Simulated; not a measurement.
# AlAu2: a stretch of c alone

The task here is to estimate one member of a computed series from the others.

Computed with an electronic-structure code (DFT PBE, scalar-relativistic, plane waves, PAW, unless a step's input says otherwise).

2 further runs of the same task are left out: 2 set aside as unsound or not needed.

### The system as given

Symmetry: I4/mmm, No. 139, tetragonal system. The conventional cell has a = 3.369 Å, b = 3.369 Å, c = 8.906 Å, α = 90.00°, β = 90.00°, γ = 90.00°. Al (site symmetry 4/mmm) is surrounded by 10 Au at 2.76 to 3.07 Å. Around Au (site symmetry 4mm) lie 5 Al at 2.76 to 3.07 Å and 5 Au at 2.78 to 2.91 Å.

Coordinates:

```xyz
6
Lattice="3.3690 0.0000 0.0000 0.0000 3.3690 0.0000 0.0000 0.0000 8.9060" Properties=species:S:1:pos:R:3 pbc="T T T"
Al    0.0000    0.0000    0.0000
Al    1.6845    1.6845    4.4530
Au    1.6845    1.6845    1.3879
Au    0.0000    0.0000    3.0651
Au    0.0000    0.0000    5.8409
Au    1.6845    1.6845    7.5181
```

It goes back to an entry of the Materials Project, which need not be the stable form.

The unstrained cell was computed beforehand with the same settings: E(σ→0) = -53674.2096 eV for 6 atoms, gap none (metal).

The first run:

File input.yaml:

```yaml
crystal:
  lattice:
    - [3.368970435, 0.0, 0.0]
    - [0.0, 3.368970435, 0.0]
    - [0.0, 0.0, 8.7723981618]
  atoms:
    - { symbol: Al, position: [0.0, 0.0, 0.0] }
    - { symbol: Al, position: [0.5, 0.5, 0.5] }
    - { symbol: Au, position: [0.5, 0.5, 0.1558358805] }
    - { symbol: Au, position: [0.0, 0.0, 0.3441641195] }
    - { symbol: Au, position: [0.0, 0.0, 0.6558358805] }
    - { symbol: Au, position: [0.5, 0.5, 0.8441641195] }
basis:
  ecutwfc: 420
kpoints:
  mp_grid: { grid: [10, 10, 4] }
hamiltonian:
  xc: pbe
scf:
  occupations: { method: gaussian, width: 0.1 }
output:
  forces: true
  stress: true
  eigenvalues: true
relax:
  adjacent_minimum: "off"
  f_tol: 0.008
  max_steps: 40
```

Steps of the session up to this table: At -1.5 %; Strain +1.5 %; Strain -3.0 %; The cell strained by +3.0 %; At -4.5 %; At +4.5 %.

One table of the session follows, with a row left open; its other results are not shown here.

Lengths are those of the vectors of the cell that was run; stresses in GPa:

```
strain (%)  ΔE (meV/atom)  c (Å)
      -4.5           21.5  8.505
      -3.0            9.0  8.639
      -1.5            2.2  8.772
      +0.0            0.0  8.906
      +1.5            1.9  9.040
      +3.0              ?      ?
      +4.5           16.7  9.307
```

**Question.** Estimate the row for strain (%) = +3.0.

Worked estimate for «ΔE (meV/atom)». A straight line through the neighbours (1.5, 1.9) and (4.5, 16.7) gives 1.9 + (16.7 − 1.9) × (3.0 − 1.5) / (4.5 − 1.5) = 9.3; a parabola fitted to 3 rows on both sides gives 7.5.

As computed: ΔE (meV/atom): 7.6; c (Å): 9.173. In «ΔE (meV/atom)» the line misses by +1.7 and the parabola by -0.1.

ΔE is over the unstrained cell. Stress in GPa, positive in compression, on the Cartesian axes of the input. 

To keep in mind: Warnings in the runs' records: stress scf threshold loose.

Wall times: PBE single point (6 atoms), 14 s; PBE relaxation (6 runs, 6 atoms), 43 to 71 s each; PBE cell relaxation (3 atoms), 3 min. They ran on one thread (processor not recorded). The times give a sense of scale, and aren't a controlled comparison. The program was a development build.
